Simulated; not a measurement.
# PbS: single points about a listed cell

How do energy, forces, pressure and gap of PbS change under further strains and shifts, swapped elements, other functionals? Each case is one self-consistent run.

Computed with an electronic-structure code (DFT PBEsol, scalar-relativistic, plane waves, PAW, unless a step's input says otherwise).

**1. Starting point**

Symmetry: P-6m2, No. 187, hexagonal system. Conventional cell: a = 4.090 Å, b = 4.090 Å, c = 3.788 Å, α = 90.00°, β = 90.00°, γ = 120.00°. Pb (site symmetry -6m2) is surrounded by 6 S at 3.03 Å. S (site symmetry -6m2) has 6 Pb at 3.03 Å as nearest neighbours.

As a file:

```cif
data_structure
_symmetry_space_group_name_H-M 'P 1'
_symmetry_Int_Tables_number 1
_cell_length_a 4.0897
_cell_length_b 4.0897
_cell_length_c 3.7882
_cell_angle_alpha 90.000
_cell_angle_beta 90.000
_cell_angle_gamma 120.000
_cell_volume 54.87
loop_
_atom_site_label
_atom_site_type_symbol
_atom_site_fract_x
_atom_site_fract_y
_atom_site_fract_z
_atom_site_occupancy
Pb1 Pb 0.00000 0.00000 0.00000 1
S1 S 0.66667 0.33333 0.50000 1
```

The structure comes from the Materials Project (structure only).

**2. A distortion of lower symmetry**

The change: strain xx, yy, zz, yz, xz, xy = -3.7, -6.2, +4.1, -4.4, +2.5, +2.2 %; atoms moved by 0.10 Å root mean square, at most 0.10 Å.

Contents of input.yaml:

```yaml
crystal:
  lattice:
    - [3.9402601332, 0.0900551431, 0.1037965273]
    - [-1.8921400249, 3.2772702828, -0.2075950043]
    - [0.0961436785, -0.1665278213, 3.9424969236]
  atoms:
    - { symbol: Pb, position: [0.028234374, 0.014117187, 0.0] }
    - { symbol: S, position: [0.638432296, 0.319216143, 0.5] }
basis:
  ecutwfc: 420
kpoints:
  mp_grid: { grid: [12, 12, 10] }
hamiltonian:
  xc: pbesol
scf:
  occupations: { method: gaussian, width: 0.1 }
output:
  forces: true
  stress: true
  eigenvalues: true
```

**3. Another functional, on a distorted cell: PBE**

Contents of input.yaml:

```yaml
crystal:
  lattice:
    - [4.2071538043, 0.0, 0.0]
    - [-2.1035769021, 3.6435020721, 0.0]
    - [0.0, 0.0, 3.8401406512]
  atoms:
    - { symbol: Pb, position: [0.0, 0.0, 0.0] }
    - { symbol: S, position: [0.66666667, 0.33333333, 0.5] }
basis:
  ecutwfc: 420
kpoints:
  mp_grid: { grid: [12, 12, 12] }
hamiltonian:
  xc: pbe
scf:
  occupations: { method: gaussian, width: 0.1 }
output:
  forces: true
  stress: true
  eigenvalues: true
  populations: true
```

**4. A distortion that keeps the symmetry**

input.yaml, as its differences from that of step 3:

```diff
@@ -2,5 +2,5 @@
   lattice:
-    - [4.2071538043, 0.0, 0.0]
-    - [-2.1035769021, 3.6435020721, 0.0]
-    - [0.0, 0.0, 3.8401406512]
+    - [4.1297358271, 0.0, 0.0]
+    - [-2.0648679135, 3.5764561372, 0.0]
+    - [0.0, 0.0, 3.9388981649]
   atoms:
@@ -13,3 +13,3 @@
 hamiltonian:
-  xc: pbe
+  xc: pbesol
 scf:
```

**5. One element swapped, cell strained: S → Se, first probe**

Contents of input.yaml:

```yaml
crystal:
  lattice:
    - [4.0909490364, 0.0, 0.0]
    - [-2.0454745182, 3.5428657912, 0.0]
    - [0.0, 0.0, 3.7893260885]
  atoms:
    - { symbol: Pb, position: [0.0, 0.0, 0.0] }
    - { symbol: Se, position: [0.66666667, 0.33333333, 0.5] }
basis:
  ecutwfc: 420
kpoints:
  mp_grid: { grid: [6, 6, 6] }
hamiltonian:
  xc: pbesol
scf:
  occupations: { method: gaussian, width: 0.1 }
output:
  forces: true
  stress: true
  eigenvalues: true
```

**6. Substitution of an element, cell strained: S → Se**

input.yaml, as its differences from that of step 5:

```diff
@@ -11,3 +11,3 @@
 kpoints:
-  mp_grid: { grid: [6, 6, 6] }
+  mp_grid: { grid: [12, 12, 12] }
 hamiltonian:
```

**7. One element swapped, cell strained: Pb → Sn, first probe**

Contents of input.yaml:

```yaml
crystal:
  lattice:
    - [4.0268942686, 0.0, 0.0]
    - [-2.0134471343, 3.487392735, 0.0]
    - [0.0, 0.0, 3.6741223459]
  atoms:
    - { symbol: Sn, position: [0.0, 0.0, 0.0] }
    - { symbol: S, position: [0.66666667, 0.33333333, 0.5] }
basis:
  ecutwfc: 420
kpoints:
  mp_grid: { grid: [6, 6, 6] }
hamiltonian:
  xc: pbesol
scf:
  occupations: { method: gaussian, width: 0.1 }
output:
  forces: true
  stress: true
  eigenvalues: true
```

**8. Substitution of an element, cell strained: Pb → Sn**

input.yaml, as its differences from that of step 7:

```diff
@@ -11,3 +11,3 @@
 kpoints:
-  mp_grid: { grid: [6, 6, 6] }
+  mp_grid: { grid: [12, 12, 12] }
 hamiltonian:
@@ -20 +20,2 @@
   eigenvalues: true
+  populations: true
```

**9. Another functional, on a distorted cell: PBE**

Contents of input.yaml:

```yaml
crystal:
  lattice:
    - [4.0109301093, 0.0, 0.0]
    - [-2.0054650546, 3.4735673674, 0.0]
    - [0.0, 0.0, 3.7720294086]
  atoms:
    - { symbol: Pb, position: [0.0, 0.0, 0.0] }
    - { symbol: S, position: [0.66666667, 0.33333333, 0.5] }
basis:
  ecutwfc: 420
kpoints:
  mp_grid: { grid: [12, 12, 12] }
hamiltonian:
  xc: pbe
scf:
  occupations: { method: gaussian, width: 0.1 }
output:
  forces: true
  stress: true
  eigenvalues: true
  populations: true
```

**Question.** What will these runs give? Wanted: for each run, case; energy; pressure; largest force.

As calculated:

```
step                                                case  energy (meV/atom)  pressure (GPa)  largest force (eV/Å)  gap on the mesh (eV)
   2                      a distortion of lower symmetry               +0.0            -0.6                  0.26                  0.00
   3        another functional, on a distorted cell: PBE                n/a            -2.9                  0.00                  0.00
   4                a distortion that keeps the symmetry             +14.9*            -5.4                  0.00                  0.00
   6   substitution of an element, cell strained: S → Se                n/a             2.5                  0.00                  0.00
   8  substitution of an element, cell strained: Pb → Sn                n/a            -3.6                  0.00                  0.00
   9        another functional, on a distorted cell: PBE                n/a             2.1                  0.00                  0.00
```

Energies are counted from step 2, with the smearing taken to zero; a star marks another k mesh, which can shift energies by itself, so starred rows don't rank against the others. Other atoms or functionals have another zero of energy (n/a). A gap of 0.00 means none on the mesh at this level.

In words: Among the distorted cells of the listed formula and level the largest force, 0.26 eV/Å, comes in step 2, shared by 2 atoms. The distorted cells of the listed formula and level show no gap on the mesh. The runs treat Pb without spin-orbit coupling.

Wall times with 2 atoms in the input: PBEsol single point (6 runs), 3.3 to 45 s each; PBE single point (2 runs), 19 to 23 s each. They ran on one thread (processor not recorded). The times give a sense of scale, and aren't a controlled comparison. The program was a development build.
